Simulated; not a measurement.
MnSe:

```xyz
2
Lattice="0.0000 2.9100 2.9100 2.9100 0.0000 2.9100 2.9100 2.9100 0.0000" Properties=species:S:1:pos:R:3 pbc="T T T"
Se    4.3650    4.3650    4.3650
Mn    0.0000    0.0000    0.0000
```

Base run:

* Program: an electronic-structure code
* Functional: r2SCAN
* Potentials or basis: all-electron LAPW, scalar-relativistic
* Cutoff: 285 eV
* Density cutoff: 1142 eV
* Basis error allowed: 0.001 eV/atom
* k mesh: 8 × 8 × 8
* Occupations: fermi-dirac, width 0.05 eV
* Spin: collinear spin, ferromagnetic start
* Starting moments: [0.0, 4.0] μB

Its results: pressure 3.3 GPa; net moment 5.00 μB per cell; site moments Se +0.10; Mn +4.53 μB.

Task: The run is repeated on the same cell with these changes: functional from r2SCAN to LDA. What comes out?

Result: Pressure -3.2 GPa; net moment 4.79 μB per cell; site moments Se +0.11; Mn +4.27 μB.

Caveats: a cell with one magnetic atom can't hold antiferromagnetic order, which such compounds often take.

Not every run made on this cell is shown here.

Wall-clock times with 2 atoms in the input: LDA band structure, 26 s; r2SCAN band structure, 43 s. They ran on 2 threads of Arm Neoverse V1. Each time covers all that its run computed. The hosts were shared, and the program was a development build.
